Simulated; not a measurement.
K3AuO: settings compared

The command:

```bash
dft run input.yaml --threads 1 --pin off --max-ram 2560MiB --backend cpu --events-out ev --progress --plain --runs-dir out
```

Input:

```yaml
crystal:
  lattice:
    - [5.308281, 0.0, 0.0]
    - [0.0, 5.308281, 0.0]
    - [0.0, 0.0, 5.308281]
  atoms:
    - { symbol: Au, position: [0.0, 0.0, 0.0] }
    - { symbol: O, position: [0.5, 0.5, 0.5] }
    - { symbol: K, position: [0.5, 0.5, 0.0] }
    - { symbol: K, position: [0.0, 0.5, 0.5] }
    - { symbol: K, position: [0.5, 0.0, 0.5] }
  symmetry: { tolerance: 0.0003 }
kpoints:
  mp_grid: { grid: [4, 4, 4], shift: [0, 0, 0] }
magnetization:
  spin_polarized: false
scf:
  occupations: { method: fermi_dirac, width: 0.0556 }
hamiltonian:
  pseudopotentials: { kind: paw }
  xc: pbe
basis:
  ecutwfc: 420
output:
  forces: true
  stress: true
  eigenvalues: true
```

Origin of the cell: a database entry, scaled a little.

Output of this run (shortened):

```
Pseudopotentials: kind: paw
Pseudopotential: Au, paw, valence charge 19, recommended cutoff 420 eV (normal), Au.paw
Pseudopotential: O, paw, valence charge 6, recommended cutoff 420 eV (normal), O.paw
Pseudopotential: K, paw, valence charge 9, recommended cutoff 420 eV (normal), K.paw
Functional definition: PBE
  exchange = pbe_x(kappa = kappa, mu = beta*pi^2/3)
  correlation = pbe_c(beta = beta)
Crystal: 5 atoms, lattice volume = 149.576 Å³
Basis set: ecut = 420 eV, 2945 PW (Γ), exchange–correlation on 72×72×72 points (8 copies of the dense FFT grid, shifted against one another)
Bands: 32, of which v1, the nominal top of the filled ones, is band 26 counted from 1 (25 counted from 0)
Symmetry: 48 space group operations
Space group: Pm-3m (ITA 221), of the structure as read, at distance tolerance 1.6e-3 Å
[… 7 lines left out …]
Initial density: superposition of atomic densities (neutral atoms: chi_scale 0, normalization atom), corrected by the library's trained network
Functional: x = pbe(κ = 0.804, μ = 0.219515), c = pbe(β = 0.066725)
SCF iter   1: F=—  HF=-18331.396110 eV  Δρ=1.81e-3  dr2=9.98e-3
SCF iter   2: F=—  HF=-18331.397562 eV  Δρ=2.29e-3  dr2=6.96e-3  defer=4
SCF iter   3: F=—  HF=-18331.396565 eV  Δρ=3.74e-4  dr2=6.50e-4  defer=4
SCF iter   4: F=—  HF=-18331.396554 eV  Δρ=1.46e-4  dr2=3.90e-5  defer=4
SCF iter   5: F=—  HF=-18331.396019 eV  Δρ=6.14e-5  dr2=5.46e-6  defer=4
SCF iter   6: F=—  HF=-18331.396020 eV  Δρ=1.95e-5  dr2=7.59e-7  defer=4
SCF iter   7: F=-18331.396021 eV  HF=-18331.396021 eV  Δρ=4.80e-6  dr2=3.32e-8
SCF 1 converged in 7 iterations: F = -18331.396021 eV  dr2 = 3.32e-8
SCF converged after 7 iterations
Free energy (F): -18331.396021 eV
Harris-Foulkes:  -18331.396021 eV  (|F-HF|=5.36e-8)
Internal energy: -18331.394899 eV  (E = F + TS)
E sigma→0 (E₀):  -18331.395460 eV
Entropy (-TS):   -0.001123 eV (-0.225 meV/atom)
Fermi energy:    5.390023 eV
--- Per-component energies (eV) ---
  E_band       = -768.643670
  E_kinetic    = 1545.555033
  E_local      = -5216.821694  (includes V_loc(G=0)·N_el)
  E_nonlocal   = 159.630821
  E_hartree    = 2046.883961
  E_xc         = -708.396166
  E_vxc        = -865.031981  (∫ρ·V_xc dr)
  E_paw        = -12210.539029  (= ΣΔE_a)
  E_vpaw       = -485.750829  (= ΣTr[D̂ρ^β])
  E_aug_tail   = 0.003728  (compensation charges beyond the density's cutoff)
  E_ewald      = -3947.711552
  E_smearing   = -0.001123  (= −TS)
  Σ components = -18331.396021   (vs F -18331.396021, Δ=0.00e0)
--- Forces (eV/Å), atoms counted from 1 ---
  atom   1  Au    -0.000000     0.000000     0.000000
  atom   2  O      0.000000    -0.000000    -0.000000
  atom   3  K      0.000000    -0.000000     0.000000
  atom   4  K      0.000000     0.000000    -0.000000
  atom   5  K      0.000000    -0.000000     0.000000
  max |Σ_I F_I| component: 0.0 eV/Å
--- Stress (GPa, compression-positive) ---
        0.076282       0.000000       0.000000
        0.000000       0.076282       0.000000
        0.000000       0.000000       0.076282
  P = ⅓ Tr σ = 0.0763 GPa (0.763 kbar)
```

The same input was run again with these changes:

1. `scf.mixing.algorithm` default → msr1; `scf.mixing.beta` default → 0.1; `scf.mixing.ndim` default → 2; `scf.algorithm` default → direct_min; `kpoints.mp_grid.grid` [4, 4, 4] → [2, 2, 2]
2. `scf.algorithm` default → direct_min
3. `kpoints.mp_grid.grid` [4, 4, 4] → [1, 1, 1]
4. `hamiltonian.xc` pbe → lda; `scf.lower_state_search` default → standard; `scf.eigensolver.kind` default → davidson; `basis.precision` default → f64

| run | end | SCF iterations | P (GPa) | max force component (eV/Å) | moment (μB) | ΔE(σ→0) (meV/atom) |
| --- | --- | --- | --- | --- | --- | --- |
| base | converged | 7 | 0.08 | 0.000 | – | 0 |
| 1 | converged | 8 | 0.34 | 0.000 | – | 25.21 |
| 2 | converged | 5 | 0.08 | 0.000 | – | 0.00 |
| 3 | converged | 10 | 1.56 | 0.000 | – | 141.80 |
| 4 | converged | 8 | -2.65 | 0.000 | – | – |

Energies are compared only where functional, datasets, charge and starting cell are the same.

Not properties of the system: run 1 (too coarse or loose: `kpoints.mp_grid.grid` = [2, 2, 2]), run 3 (too coarse or loose: `kpoints.mp_grid.grid` = [1, 1, 1]).

Caveats of the base run: no spin-orbit coupling, though heavy elements are present.

The base run took 5.2 s on 1 thread of Arm Neoverse N1, with other jobs on the host, peak memory 0.37 GiB, from the program's own first density.
